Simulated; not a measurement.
# TiPt: energy and pressure over a range of volumes

One table from this session's results is given with a row withheld; the runs are named, their logs left out.

Method: DFT PBEsol, scalar-relativistic.

### The starting structure

The structure is cubic, space group Pm-3m (No. 221). Conventional cell: a = 3.192 Å, b = 3.192 Å, c = 3.192 Å, α = 90.00°, β = 90.00°, γ = 90.00°. Around Ti (site symmetry m-3m) lie 8 Pt at 2.76 Å. Pt (site symmetry m-3m) is surrounded by 8 Ti at 2.76 Å.

Structure file:

```xyz
2
Lattice="3.1920 0.0000 0.0000 0.0000 3.1920 0.0000 0.0000 0.0000 3.1920" Properties=species:S:1:pos:R:3 pbc="T T T"
Ti    1.5960    1.5960    1.5960
Pt    0.0000    0.0000    0.0000
```

Atoms are numbered in the order of the input: Ti1, Pt2.

The first run:

Input file input.yaml:

```yaml
crystal:
  lattice:
    - [3.1488595765, 0.0, 0.0]
    - [0.0, 3.1488595765, 0.0]
    - [0.0, 0.0, 3.1488595765]
  atoms:
    - { symbol: Ti, position: [0.5, 0.5, 0.5] }
    - { symbol: Pt, position: [0.0, 0.0, 0.0] }
kpoints:
  mp_grid: { grid: [10, 10, 10] }
  band_path:
    path:
      - [0.0, 0.0, 0.0]
      - [0.0, 0.5, 0.0]
      - [0.5, 0.5, 0.0]
      - [0.0, 0.0, 0.0]
      - [0.5, 0.5, 0.5]
      - [0.0, 0.5, 0.0]
      - [0.5, 0.5, 0.5]
      - [0.5, 0.5, 0.0]
    npoints: 5
scf:
  occupations: { method: fermi_dirac, width: 0.05 }
hamiltonian:
  xc: pbesol
  pseudopotentials: { kind: all_electron, lapw: { basis_error: 0.0005 } }
output:
  forces: true
  stress: true
  eigenvalues: true
```

Command:

```console
$ dft run input.yaml --threads 1 --pin off --max-ram 3072MiB --backend cpu --events-out ev --progress --plain --runs-dir out
```

Steps of the session up to this table: Volume × 0.96, LAPW; Volume × 0.96, PAW; Volume × 0.96, crystal datasets; Volume × 0.99, LAPW; Volume × 0.99, PAW; Volume × 0.99, crystal datasets; Volume × 1.02, LAPW; Volume × 1.02, PAW; Volume × 1.02, crystal datasets; Volume × 1.06, LAPW; Volume × 1.06, PAW; Volume × 1.06, crystal datasets.

One of the session's tables, all rows but one given; the rest of the session is left out.

| method | volume (Å³/atom) | pressure (GPa) |
| --- | --- | --- |
| LAPW | 15.611 | -1.48 |
| LAPW | 16.099 | -7.11 |
| LAPW | 16.587 | ? |
| LAPW | 17.237 | -16.97 |
| PAW | 15.611 | -1.46 |
| PAW | 16.099 | -7.10 |
| PAW | 16.587 | -11.83 |
| PAW | 17.237 | -16.96 |
| crystal datasets | 15.611 | -1.47 |
| crystal datasets | 16.099 | -7.11 |
| crystal datasets | 16.587 | -11.83 |
| crystal datasets | 17.237 | -16.97 |

Estimate the missing values for LAPW, 16.587.

The run gave: pressure (GPa): -11.84. In the column «pressure (GPa)» it lies between PAW, 17.237 (-16.96) and PAW, 16.587 (-11.83).

Limits of these values: Warnings in the runs' records: gradients without spin orbit, crystal datasets made.

Time and hardware: 12 timed runs behind this (inputs of 2 atoms) needed 3.6 to 24 s of wall time each (median 6.7 s), on one thread of Arm Neoverse V2. The hosts were shared, and the program was a development build.
